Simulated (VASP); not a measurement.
VO under changes of volume

One of the cells (10.660 Å³/atom); the others are scaled copies at fixed shape and fractional positions:

```xyz
2
Lattice="1.5582 0.8996 2.5350 -1.5582 0.8996 2.5350 0.0000 -1.7992 2.5350" Properties=species:S:1:pos:R:3 pbc="T T T"
V     0.0000    0.0000    0.0000
O     0.0000    0.0000    3.8025
```

The cell comes from a database or a generator and needn't be the stable form of this composition.

| Property | Result |
| --- | --- |
| Program | VASP 6.6.1 |
| Functional | PBE |
| Potentials or basis | VASP PAW PBE potentials, release 64 (V_sv, O) |
| Cutoff | 520 eV |
| k mesh | 10 × 10 × 10 |
| Occupations | fermi-dirac, width 0.05 eV |
| Spin | collinear spin, ferromagnetic start |
| Starting moments | [2.0, 0.0] μB |

```csv
volume (Å³/atom),energy over the lowest point (meV/atom),pressure (GPa),moment (μB per cell)
9.824,0.00,-2.4,1.97
10.033,3.66,-3.7,2.19
10.242,9.42,-6.4,2.27
10.660,32.44,-11.1,2.39
10.869,47.53,-12.5,2.48
11.078,?,?,?
```

Task: What does the run at 11.078 Å³/atom give?

Result: Energy over the lowest point 64.47 meV/atom; pressure -14.2 GPa; moment 2.54 μB per cell.

Worked out: A Birch-Murnaghan fit of order 3 (a polynomial in V^(-2/3)) to the other rows has its minimum at 9.75 Å³/atom, just outside them, with B0 = V·E''(V) = 133 GPa (rough, since the energies scatter) at fixed shape and positions, which overstates the stiffness. It gives 65.59 meV/atom at 11.078 Å³/atom, against the run's 64.47, and -dE/dV = -14.7 GPa, against -14.2. A parabola through the other rows of the moment, of slope -0.0778 μB per Å³/atom there, extrapolates to 2.46 μB, against the run's 2.54.

Energies are extrapolated to zero smearing.

Time and hardware: 6 timed runs behind this (PBE equation of state; inputs of 2 atoms) took 39 to 49 s of wall time each (median 44 s), on one MPI rank of Intel Xeon 6975P-C (Granite Rapids). Launch command: `mpirun -np 1 vasp_std > vasp.out`. The hosts were shared, so the times are rough.
